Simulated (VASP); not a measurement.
# BaH2 (P6_3/mmc) in VASP: further runs

One crystal, BaH2, is run at these levels: LDA, r2SCAN, PBEsol; tasks: band structure.

Program: VASP 6.6.1. These are calculated values, not measurements. Logs are shortened: lines on timing, memory, paths and dates and some standing lists are left out, and cuts for length are marked.

## 1. The structure

It takes space group P6_3/mmc (No. 194, hexagonal). The conventional cell has a = 4.462 Å, b = 4.462 Å, c = 6.055 Å, α = 90.00°, β = 90.00°, γ = 120.00°. Ba (site symmetry -6m2) has 3 H at 2.58 Å as nearest neighbours. H (site symmetry -3m) is surrounded by 6 Ba at 2.99 Å and 8 H at 2.99 to 3.03 Å. Around H (site symmetry -6m2) lie 3 Ba at 2.58 Å.

The cell comes from a database or a generator and needn't be the stable form of this composition.

## 2. Band structure, LDA, spin-orbit coupling, no magnetisation

POSCAR

```
BaH2
1.0
    4.4620250523      0.0000000000      0.0000000000
   -2.2310125262      3.8642270477      0.0000000000
    0.0000000000      0.0000000000      6.0552925900
Ba H
2 4
Direct
    0.3333333333      0.6666666667      0.2500000000
    0.6666666667      0.3333333333      0.7500000000
    0.0000000000      0.0000000000      0.0000000000
    0.0000000000      0.0000000000      0.5000000000
    0.6666666667      0.3333333333      0.2500000000
    0.3333333333      0.6666666667      0.7500000000
```

INCAR.step1

```
SYSTEM = BaH2
PREC = Accurate
ENCUT = 520
EDIFF = 1E-6
ISMEAR = 0
SIGMA = 0.02
LREAL = .FALSE.
LASPH = .TRUE.
NELM = 80
ALGO = Normal
ISIF = 2
LWAVE = .FALSE.
LCHARG = .TRUE.
MAGMOM = 0 0 0 0 0 0 0 0 0 0 0 0 0 0 0 0 0 0
LORBIT = 11
LSORBIT = .TRUE.
GGA_COMPAT = .FALSE.
NBANDS = 40
KPAR = 4
```

KPOINTS.step1

```
Automatic mesh
0
G
  6 6 4
  0 0 0
```

INCAR.step2

```
SYSTEM = BaH2
PREC = Accurate
ENCUT = 520
EDIFF = 1E-6
ISMEAR = 0
SIGMA = 0.05
LREAL = .FALSE.
LASPH = .TRUE.
NELM = 80
ALGO = Normal
ISIF = 2
LWAVE = .FALSE.
LCHARG = .FALSE.
MAGMOM = 0 0 0 0 0 0 0 0 0 0 0 0 0 0 0 0 0 0
LORBIT = 11
LSORBIT = .TRUE.
GGA_COMPAT = .FALSE.
NBANDS = 40
ICHARG = 11
KPAR = 4
```

KPOINTS.step2

```
path GMKGALHA,LM,KH
10
line-mode
reciprocal
 0.0000000000  0.0000000000  0.0000000000  G
 0.5000000000  0.0000000000  0.0000000000  M

 0.5000000000  0.0000000000  0.0000000000  M
 0.3333333333  0.3333333333  0.0000000000  K

 0.3333333333  0.3333333333  0.0000000000  K
 0.0000000000  0.0000000000  0.0000000000  G

 0.0000000000  0.0000000000  0.0000000000  G
 0.0000000000  0.0000000000  0.5000000000  A

 0.0000000000  0.0000000000  0.5000000000  A
 0.5000000000  0.0000000000  0.5000000000  L

 0.5000000000  0.0000000000  0.5000000000  L
 0.3333333333  0.3333333333  0.5000000000  H

 0.3333333333  0.3333333333  0.5000000000  H
 0.0000000000  0.0000000000  0.5000000000  A

 0.5000000000  0.0000000000  0.5000000000  L
 0.5000000000  0.0000000000  0.0000000000  M

 0.3333333333  0.3333333333  0.0000000000  K
 0.3333333333  0.3333333333  0.5000000000  H
```

Potentials or basis: VASP PAW LDA potentials, release 64 (Ba_sv, H).

Command:

```
> cat potpaw_LDA.64/Ba_sv/POTCAR potpaw_LDA.64/H/POTCAR > POTCAR
> cp INCAR.step1 INCAR
> cp KPOINTS.step1 KPOINTS
> mpirun -np 4 vasp_ncl > vasp.out
> cp INCAR.step2 INCAR
> cp KPOINTS.step2 KPOINTS
> mpirun -np 4 vasp_ncl > vasp.out
```

OUTCAR:

```text
SYSTEM = BaH2
   PREC = Accurate
   ENCUT = 520
   EDIFF = 1E-6
   ISMEAR = 0
   LREAL = .FALSE.
   LASPH = .TRUE.
   NELM = 80
   ISIF = 2
   LORBIT = 11
   LSORBIT = .TRUE.
   ICHARG = 11

 ion  position               nearest neighbor table
   1  0.333  0.667  0.250-   5 2.58   5 2.58   5 2.58   2 3.98   2 3.98   2 3.98   2 3.98   2 3.98
                             2 3.98
   2  0.667  0.333  0.750-   6 2.58   6 2.58   6 2.58   1 3.98   1 3.98   1 3.98   1 3.98   1 3.98
                             1 3.98
   3  0.000  0.000  0.000-
   4  0.000  0.000  0.500-
   5  0.667  0.333  0.250-   1 2.58   1 2.58   1 2.58
   6  0.333  0.667  0.750-   2 2.58   2 2.58   2 2.58

  LATTYP: Found a hexagonal cell.
 ALAT       =     4.4620250523
 C/A-ratio  =     1.3570727459

  Lattice vectors:

 A1 = (   4.4620250523,   0.0000000000,   0.0000000000)
 A2 = (  -2.2310125262,   3.8642270477,   0.0000000000)
 A3 = (   0.0000000000,   0.0000000000,   6.0552925900)

Analysis of symmetry for initial positions (statically):
=====================================================================
 Subroutine PRICEL returns:
 Original cell was already a primitive cell.

 Routine SETGRP: Setting up the symmetry group for a
 hexagonal supercell.

 Subroutine GETGRP returns: Found 24 space group operations
 (whereof 12 operations were pure point group operations)
 out of a pool of 24 trial point group operations.

The static configuration has the point symmetry D_3d.
 The point group associated with its full space group is D_6h.

Analysis of symmetry for dynamics (positions and initial velocities):
=====================================================================
 Subroutine PRICEL returns:
 Original cell was already a primitive cell.

 Routine SETGRP: Setting up the symmetry group for a
 hexagonal supercell.

 Subroutine GETGRP returns: Found 24 space group operations
 (whereof 12 operations were pure point group operations)
 out of a pool of 24 trial point group operations.

The dynamic configuration has the point symmetry D_3d.
 The point group associated with its full space group is D_6h.

Analysis of structural, dynamic, and magnetic symmetry:
=====================================================================
 Subroutine PRICEL returns:
 Original cell was already a primitive cell.

 Routine SETGRP: Setting up the symmetry group for a
 hexagonal supercell.

 Subroutine GETGRP returns: Found 24 space group operations
 (whereof 12 operations were pure point group operations)
 out of a pool of 24 trial point group operations.

The overall configuration has the point symmetry D_3d.
 The point group associated with its full space group is D_6h.

 Subroutine INISYM returns: Found 24 space group operations
 (whereof 12 operations are pure point group operations),
 and found     1 'primitive' translations

----------------------------------------------------------------------------------------

                                     Primitive cell

  volume of cell :     104.4070

  direct lattice vectors                    reciprocal lattice vectors
     4.462025052  0.000000000  0.000000000     0.224113488  0.129391983  0.000000000
    -2.231012526  3.864227048  0.000000000     0.000000000  0.258783966  0.000000000
     0.000000000  0.000000000  6.055292590     0.000000000  0.000000000  0.165144786

  length of vectors
     4.462025052  4.462025052  6.055292590     0.258783966  0.258783966  0.165144786

  position of ions in fractional coordinates (direct lattice)
     0.333333333  0.666666667  0.250000000
     0.666666667  0.333333333  0.750000000
     0.000000000  0.000000000  0.000000000
     0.000000000  0.000000000  0.500000000
     0.666666667  0.333333333  0.250000000
     0.333333333  0.666666667  0.750000000

  ion indices of the primitive-cell ions
   primitive index   ion index
                 1           1
                 2           2
                 3           3
                 4           4
[... 93 lines left out ...]
   LHFCALC =     F    Hartree Fock is set to
   AEXX    =    0.0000 exact exchange contribution
   IVDW    =     0    specifies the selected vdW correction
   LEPSILON=     F    determine dielectric tensor
   LRPA    =     F    only Hartree local field effects (RPA)
 Gauss-broadening in eV      SIGMA  =   0.05
  energy-cutoff  :      520.00
  volume of cell :      104.41
 maximum number of plane-waves:      5708
 NGX is ok and might be reduce to    36

 number of electron      23.9999999 magnetization       0.0000000     -0.0000000      0.0000000

 Free energy of the ion-electron system (eV)
  ---------------------------------------------------
  ext. energy  EPLUGINS =         0.00000000
  ---------------------------------------------------
  free energy    TOTEN  =       -21.53090413 eV

  energy without entropy =      -21.53090413  energy(sigma->0) =      -21.53090413

 E-fermi :   1.2570     XC(G=0):  -8.9958

 val. band max:        1.0188192738   @ k =   0.0000   0.0000   0.0556
 cond. band min:       2.3205358880   @ k =   0.3333   0.3333   0.5000
 fundamental gap:      1.3017166142
 Fermi energy:         1.2570058651

 k-point     1 :       0.0000    0.0000    0.0000
  band No.  band energies     occupation
      1     -26.1125      1.00000
      2     -26.1125      1.00000
      3     -25.9335      1.00000
      4     -25.9335      1.00000
      5     -12.8247      1.00000
      6     -12.8247      1.00000
[... 925 lines left out ...]
     35       6.5570      0.00000
     36       6.5570      0.00000

 [... further k-points ...]

 [bands above 36 left out]

------------------------ aborting loop because EDIFF is reached ----------------------------------------

  FORCE on cell =-STRESS in cart. coord.  units (eV):
  Direction    XX          YY          ZZ          XY          YZ          ZX
  --------------------------------------------------------------------------------------
  -------------------------------------------------------------------------------------
  Total       -1.4734801     -1.4734801     -0.7566043      0.0000000     -0.0000000      0.0000000
  in kB      -22.6112765    -22.6112765    -11.6104655      0.0000000     -0.0000000      0.0000000
  external PRESSURE =     -18.9443395 kB  Pullay stress =       0.0000000 kB

 VOLUME and BASIS-vectors are now :
 -----------------------------------------------------------------------------
  energy-cutoff  :      520.00
  volume of cell :      104.41
      direct lattice vectors                 reciprocal lattice vectors
     4.462025052  0.000000000  0.000000000     0.224113488  0.129391983  0.000000000
    -2.231012526  3.864227048  0.000000000     0.000000000  0.258783966  0.000000000
     0.000000000  0.000000000  6.055292590     0.000000000  0.000000000  0.165144786

 POSITION                                       TOTAL-FORCE (eV/Angst)
 -----------------------------------------------------------------------------------
     -0.00000      2.57615      1.51382         0.000000      0.000000      0.000000
      2.23101      1.28808      4.54147        -0.000000      0.000000      0.000000
      0.00000      0.00000      0.00000        -0.000000      0.000000      0.000000
      0.00000      0.00000      3.02765        -0.000000      0.000000      0.000000
      2.23101      1.28808      1.51382         0.000000      0.000000      0.000000
     -0.00000      2.57615      4.54147        -0.000000      0.000000      0.000000
 -----------------------------------------------------------------------------------
    total drift:                                0.000000     -0.000000      0.000000

  FREE ENERGIE OF THE ION-ELECTRON SYSTEM (eV)
  ---------------------------------------------------
  free  energy   TOTEN  =       -21.5309041294 eV

  energy  without entropy=      -21.5309041294  energy(sigma->0) =      -21.53090413

 Spin-Orbit-Coupling matrix elements

 Ion:    1  E_soc:     -0.4097075
 l=   1
     0.0000000    -0.0682056    -0.0679340
    -0.0682056     0.0000000    -0.0682056
    -0.0679340    -0.0682056     0.0000000
 l=   2
     0.0000000    -0.0000288     0.0000000    -0.0000288    -0.0002188
    -0.0000288     0.0000000    -0.0000802    -0.0000141    -0.0000288
     0.0000000    -0.0000802     0.0000000    -0.0000802     0.0000000
    -0.0000288    -0.0000141    -0.0000802     0.0000000    -0.0000288
    -0.0002188    -0.0000288     0.0000000    -0.0000288     0.0000000
 l=   3
     0.0000000     0.0000000     0.0000000     0.0000000     0.0000000     0.0000000     0.0000000
     0.0000000     0.0000000     0.0000000     0.0000000     0.0000000     0.0000000     0.0000000
     0.0000000     0.0000000     0.0000000     0.0000000     0.0000000     0.0000000     0.0000000
     0.0000000     0.0000000     0.0000000     0.0000000     0.0000000     0.0000000     0.0000000
[... 89 lines left out ...]
 l=   2
     0.0000000     0.0000000     0.0000000     0.0000000     0.0000000
     0.0000000     0.0000000     0.0000000     0.0000000     0.0000000
     0.0000000     0.0000000     0.0000000     0.0000000     0.0000000
     0.0000000     0.0000000     0.0000000     0.0000000     0.0000000
     0.0000000     0.0000000     0.0000000     0.0000000     0.0000000
 l=   3
     0.0000000     0.0000000     0.0000000     0.0000000     0.0000000     0.0000000     0.0000000
     0.0000000     0.0000000     0.0000000     0.0000000     0.0000000     0.0000000     0.0000000
     0.0000000     0.0000000     0.0000000     0.0000000     0.0000000     0.0000000     0.0000000
     0.0000000     0.0000000     0.0000000     0.0000000     0.0000000     0.0000000     0.0000000
     0.0000000     0.0000000     0.0000000     0.0000000     0.0000000     0.0000000     0.0000000
     0.0000000     0.0000000     0.0000000     0.0000000     0.0000000     0.0000000     0.0000000
     0.0000000     0.0000000     0.0000000     0.0000000     0.0000000     0.0000000     0.0000000

 total charge

# of ion       s       p       d       tot
------------------------------------------
    1        2.008   5.594   0.283   7.885
    2        2.008   5.594   0.283   7.885
    3        0.482   0.001   0.000   0.482
    4        0.482   0.001   0.000   0.482
    5        0.517   0.002   0.000   0.518
    6        0.517   0.002   0.000   0.518
--------------------------------------------------
tot          6.012  11.193   0.565  17.771

 magnetization (x)

# of ion       s       p       d       tot
------------------------------------------
    1        0.000   0.000   0.000   0.000
    2        0.000   0.000   0.000   0.000
    3       -0.000  -0.000   0.000  -0.000
    4        0.000  -0.000   0.000  -0.000
    5        0.000   0.000   0.000   0.000
    6        0.000   0.000   0.000   0.000
--------------------------------------------------
tot          0.000   0.000   0.000   0.000

 magnetization (y)

# of ion       s       p       d       tot
------------------------------------------
    1        0.000   0.000   0.000   0.000
    2        0.000   0.000   0.000   0.000
    3        0.000   0.000   0.000   0.000
    4        0.000   0.000   0.000   0.000
    5        0.000   0.000   0.000   0.000
    6        0.000   0.000   0.000   0.000
--------------------------------------------------
tot          0.000   0.000   0.000   0.000

 magnetization (z)

# of ion       s       p       d       tot
------------------------------------------
    1        0.000   0.000   0.000   0.000
    2        0.000   0.000   0.000   0.000
    3        0.000   0.000   0.000   0.000
    4        0.000   0.000   0.000   0.000
    5        0.000   0.000   0.000   0.000
    6        0.000   0.000   0.000   0.000
--------------------------------------------------
tot          0.000   0.000   0.000   0.000
```

Wall time 80 s (4 MPI ranks of Intel Xeon 6975P-C (Granite Rapids), shared host); peak memory 0.67 GiB.

Caveat: the log is that of the step along the path at fixed density, whose energy, stress, charges and moments have no meaning.

## 3. Band structure, r2SCAN, spin-orbit coupling, no magnetisation

INCAR

```
SYSTEM = BaH2
PREC = Accurate
ENCUT = 520
EDIFF = 1E-6
ISMEAR = 0
SIGMA = 0.02
LREAL = .FALSE.
LASPH = .TRUE.
NELM = 80
ALGO = Normal
ISIF = 2
LWAVE = .FALSE.
LCHARG = .FALSE.
LNONCOLLINEAR = .TRUE.
MAGMOM = 0 0 0 0 0 0 0 0 0 0 0 0 0 0 0 0 0 0
LORBIT = 11
LSORBIT = .TRUE.
GGA_COMPAT = .FALSE.
METAGGA = R2SCAN
LMIXTAU = .TRUE.
NBANDS = 40
KPAR = 4
```

KPOINTS

```
Automatic mesh
0
G
  6 6 4
  0 0 0
```

POSCAR is that of step 2.

KPOINTS_OPT

```
path GMKGALHA,LM,KH
10
line-mode
reciprocal
 0.0000000000  0.0000000000  0.0000000000  G
 0.5000000000  0.0000000000  0.0000000000  M

 0.5000000000  0.0000000000  0.0000000000  M
 0.3333333333  0.3333333333  0.0000000000  K

 0.3333333333  0.3333333333  0.0000000000  K
 0.0000000000  0.0000000000  0.0000000000  G

 0.0000000000  0.0000000000  0.0000000000  G
 0.0000000000  0.0000000000  0.5000000000  A

 0.0000000000  0.0000000000  0.5000000000  A
 0.5000000000  0.0000000000  0.5000000000  L

 0.5000000000  0.0000000000  0.5000000000  L
 0.3333333333  0.3333333333  0.5000000000  H

 0.3333333333  0.3333333333  0.5000000000  H
 0.0000000000  0.0000000000  0.5000000000  A

 0.5000000000  0.0000000000  0.5000000000  L
 0.5000000000  0.0000000000  0.0000000000  M

 0.3333333333  0.3333333333  0.0000000000  K
 0.3333333333  0.3333333333  0.5000000000  H
```

Potentials or basis: VASP PAW PBE potentials, release 64 (Ba_sv, H).

Command:

```
> cat potpaw_PBE.64/Ba_sv/POTCAR potpaw_PBE.64/H/POTCAR > POTCAR
> mpirun -np 4 vasp_ncl > vasp.out
```

Run time: 6.6 min. Hardware: 4 MPI ranks of Intel Xeon 6975P-C (Granite Rapids), shared host; peak memory 0.68 GiB.

It converged, with:

```yaml
Free_energy: -70.5973 eV
Pressure: -0.1 GPa
Valence_electrons_inside_the_program's_atomic_spheres: Ba 7.91; H 0.50, 0.54
```

Caveat: the PAW data sets were made with another functional, which shifts forces and pressure a little.

(Continued in part 2 of 2.)
